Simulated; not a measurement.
## ⁴⁷Ti fingerprints of the forms of Li₈TiS₆

Computed with an electronic-structure code: DFT, PBE, plane waves and PAW, scalar-relativistic, 420 eV cutoff. Q(⁴⁷Ti) = 302.0 mb, I = 5/2. The cells come from the Materials Project (computed, not necessarily observed phases), with the atoms as given. Spin–orbit coupling is left out.

Q: A calculated ⁴⁷Ti parameter set reads: |C_Q| = 15.0 MHz, η = 0.00. Which structure does it belong to?
A.
Li8TiS6
Space group R-3:H (No. 148); a = 6.7206, c = 18.3070 Å, γ = 120.00°.

```
site  Wyckoff  site symmetry       x       y       z
 Li1      18f              1  0.6499  0.6804  0.4529
 Li4       6c             3.  0.0000  0.0000  0.3414
  Ti       3a            -3.  0.0000  0.0000  0.0000
   S      18f              1  0.6460  0.6782  0.5898
```
B.
Li8TiS6
```cif
data_Li8TiS6
_symmetry_space_group_name_H-M 'P6_3cm'
_symmetry_Int_Tables_number 185
_cell_length_a 6.8521
_cell_length_b 6.8521
_cell_length_c 13.3345
_cell_angle_alpha 90.000
_cell_angle_beta 90.000
_cell_angle_gamma 120.000
loop_
_atom_site_label
_atom_site_type_symbol
_atom_site_symmetry_multiplicity
_atom_site_Wyckoff_symbol
_atom_site_fract_x
_atom_site_fract_y
_atom_site_fract_z
Li1 Li 6 c 0.6818 0.6818 0.2660
Li2 Li 6 c 0.6198 0.6198 0.6305
Li5 Li 4 b 0.6667 0.3333 0.9017
Ti Ti 2 a 0.0000 0.0000 0.4984
S19 S 6 c 0.6854 0.6854 0.4502
S21 S 4 b 0.6667 0.3333 0.7164
S22 S 2 a 0.0000 0.0000 0.6708
```

A: B. Li8TiS6 in P6_3cm gives |C_Q| = 15.0 MHz, η = 0.00; there Ti has 4 S at 2.25–2.30 Å. Li8TiS6 in R-3 gives |C_Q| = 2.79 MHz, η = 0.00; there Ti has 6 S at 2.50 Å.

Of two timed runs behind this (inputs of 15 to 30 atoms), the shorter took 26 s of wall time and the longer 71 s, on one thread of Arm Neoverse V1 or Arm Neoverse V2. Launch command: `dft run input.yaml --threads 1 --pin off --max-ram 2560MiB --backend cpu --events-out ev --progress --plain --runs-dir out`. The hosts were shared, so the times are rough. The program was a development build.
